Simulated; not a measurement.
CaMn2P2:

```
CELL_PARAMETERS angstrom
3.79455 0.00000 0.00000
-1.89728 3.28618 0.00000
0.00000 0.00000 6.78174
ATOMIC_POSITIONS crystal
Mn 0.66667 0.33333 0.38335
Mn 0.33333 0.66667 0.61665
Ca 0.00000 0.00000 0.00000
P 0.33333 0.66667 0.28199
P 0.66667 0.33333 0.71801
```

The cell is a database's computed one.

| Quantity | Value |
| --- | --- |
| Program | unnamed code |
| Task | relaxation of cell and atoms |
| Functional | RPBE |
| Potentials or basis | built-in PAW |
| Cutoff | 420 eV (not typed: the program's choice for these potentials) |
| k mesh | 8 × 8 × 4 |
| Occupations | fermi-dirac, width 0.05 eV |
| Spin | collinear spin, ferromagnetic start |
| Starting moments | [4.0, 4.0, 0.0, 0.0, 0.0] μB |

At the start: volume 16.91 Å³/atom.

**Question.** Where does the relaxation end?

**Answer.** It ends after 5 steps and the volume is 17.53 Å³/atom (+3.7 %); space group P-3m1 (No. 164, to 0.05 Å); moment 4.41 μB per cell.

Step by step:
| step | energy change (eV) | largest force (eV/Å) | volume (Å³) |
| --- | --- | --- | --- |
| 1 | 0.0000 | 0.1451 | 84.57 |
| 2 | -0.0185 | 0.2384 | 87.01 |
| 3 | -0.0278 | 0.0321 | 87.59 |
| 4 | -0.0279 | 0.0025 | 87.66 |
| 5 | -0.0286 | 0.0025 | 87.66 |

Final structure:
```
Mn Ca P
1.0
     3.84629    0.00000    0.00000
    -1.92315    3.33099    0.00000
     0.00000    0.00000    6.84223
Mn Ca P
2 1 2
Cartesian
  1.9231 1.1103 2.6229
  0.0000 2.2207 4.2193
  0.0000 0.0000 0.0000
  0.0000 2.2207 1.9273
  1.9231 1.1103 4.9149
```

Caveat: the plane-wave basis is chosen anew once the cell has moved, so the energies of steps on either side of that aren't comparable; only a ferromagnetic start was run, and an antiferromagnetic order may lie lower in energy; the PAW data sets come from PBE, with cores solved anew for the run's functional, which leaves a small shift of forces and pressure.

Timing: the RPBE cell relaxation behind this (5 atoms in its input) took 68 s of wall time on 2 threads of Intel Xeon at 2.5 GHz (Skylake/Cascade Lake), with a peak memory of 0.52 GiB. The command was `dft run input.yaml --threads 2 --pin off --max-ram 5632MiB --backend cpu --events-out ev --progress --plain --runs-dir out`. The host was shared with other jobs. The program was a development build.
